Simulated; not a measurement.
**MgSc: what symmetry allows forces and stress to be**

```
Mg Sc
1.0
     4.93303    0.00000   -0.02979
     0.00000    3.53464    0.00000
    -0.03065    0.00000    5.49168
Mg Sc
2 2
Direct
  0.75526 0.50000 0.80671
  0.24474 0.50000 0.19329
  0.75401 0.00000 0.30850
  0.24599 0.00000 0.69150
```

Theory: DFT PBE, scalar-relativistic, plane waves, PAW.

Settings: cutoff 420 eV, Γ-centred mesh 8×12×8 on the computed 4-atom cell, Gaussian smearing of 0.10 eV; no spin polarisation.

This distorted cell has space group P2/m, with 4 operations.

Task: Without a calculation: in which directions can each atom feel a force?

Result: A force must be left unchanged by every operation that keeps its atom in place, so it lies in the space that those operations leave fixed. Atoms that the group maps onto each other feel forces of one size.
```tsv
atom	site symmetry	operations at the site	equivalent to atom	allowed force (Cartesian)
Mg1	m	2	1	in the plane normal to (0.00, 1.00, 0.00)
Mg2	m	2	1	in the plane normal to (0.00, 1.00, 0.00)
Sc3	m	2	3	in the plane normal to (0.00, 1.00, 0.00)
Sc4	m	2	3	in the plane normal to (0.00, 1.00, 0.00)
```

That leaves 4 independent force components of 12. A relaxation in this cell that keeps the symmetry moves the atoms in these directions alone.

Task: And the stress tensor?

Result: It must be invariant under the point group, which leaves 4 independent components: yz, xy vanish.

Task: Do the computed values obey this?

Result: Yes. Forces (eV/Å):
```
Mg1 -0.184  0.000  0.051
Mg2  0.184  0.000 -0.051
Sc3 -0.214  0.000 -0.176
Sc4  0.214  0.000  0.176
```

Stress (GPa, compression positive, xx yy zz yz xz xy): 3.28 -2.24 -3.18 0.00 0.18 0.00. The program imposes the same operations on density, forces and stress, so this confirms the analysis and is no independent test of the calculation.

The PBE single point behind this (4 atoms in its input) took 16 s on one thread (processor not recorded). The program was a development build.
